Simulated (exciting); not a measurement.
Input of an exciting sodium run:

File input.xml:

```xml
<input>
  <title>NdCd</title>
  <structure speciespath="./" tshift="false">
    <crystal scale="1">
      <basevect>7.265255174990 0.000000000000 0.000000000000</basevect>
      <basevect>0.000000000000 7.265255174990 0.000000000000</basevect>
      <basevect>0.000000000000 0.000000000000 7.265255174990</basevect>
    </crystal>
    <species speciesfile="Nd.xml" rmt="2.3">
      <atom coord="0.500000000000 0.500000000000 0.500000000000" bfcmt="0 0 -8"/>
    </species>
    <species speciesfile="Cd.xml" rmt="2.3">
      <atom coord="0.000000000000 0.000000000000 0.000000000000" bfcmt="0 0 0"/>
    </species>
  </structure>
  <groundstate do="fromscratch" ngridk="7 7 7" rgkmax="9.5" gmaxvr="14" lmaxapw="10" lmaxmat="10" lmaxvr="8" xctype="GGA_PBE_SOL" stype="Fermi Dirac" swidth="0.00183747" nempty="26" ValenceRelativity="iora*" epsengy="1e-05" epspot="1e-05" maxscl="90" tforce="true" outputlevel="normal">
    <spin reducebf="0.5"/>
  </groundstate>
</input>
```

Potentials or basis: all-electron LAPW+lo, shipped species files, valence relativity iora*.

Command:

```console
$ OMP_NUM_THREADS=1 exciting_smp
```

(1) Predict the site moments.

(2) What does it give for the net moment?

Answers

(1) Nd +3.37; Cd +0.01 μB.

(2) 3.77 μB per cell.

Caveat: the magnetic or orbital state may not be the lowest.

The PBEsol single point behind this (2 atoms in its input) took 7.2 min of wall time on one thread of Arm Neoverse V1. The host was shared with other jobs, which can slow a run.
